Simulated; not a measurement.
# Axial (c/a) deformation path in ZrCl

Computed with an electronic-structure code, DFT LDA, scalar-relativistic, plane waves, PAW. Cutoff 420 eV, Γ-centred 18×18×18 k-points, Gaussian smearing of 0.15 eV. No spin polarisation. Energies are free energies at this smearing, counted from the undisturbed cell; pressure is positive in compression.

Zero of the scan (as given, not relaxed at this level; it stands at -5.6 GPa, and it needn't be the usual structure):

```yaml
crystal:
  lattice:
    - [1.70500, 0.98438, 8.88667]
    - [-1.70500, 0.98438, 8.88667]
    - [0.00000, -1.96876, 8.88667]
  atoms:
    - { symbol: Zr, position: [0.12760, 0.12760, 0.12760] }
    - { symbol: Zr, position: [0.87240, 0.87240, 0.87240] }
    - { symbol: Cl, position: [0.37080, 0.37080, 0.37080] }
    - { symbol: Cl, position: [0.62920, 0.62920, 0.62920] }
```

At fixed volume and fractional coordinates, lengths along (0.000, 0.000, 1.000) are scaled against those across it; ρ is that ratio over its starting value. The cell is metallic on the mesh throughout.

(ρ, ΔE (meV/atom)): (0.850, 32.0), (0.920, -18.4), (1.000, 0.0), (1.100, 122.1), (1.200, 319.6)

Run times: 5 of the runs behind this (LDA single point; inputs of 4 atoms) took 15 to 18 s of wall time each (median 16 s), on one thread (processor not recorded). The program was a development build.
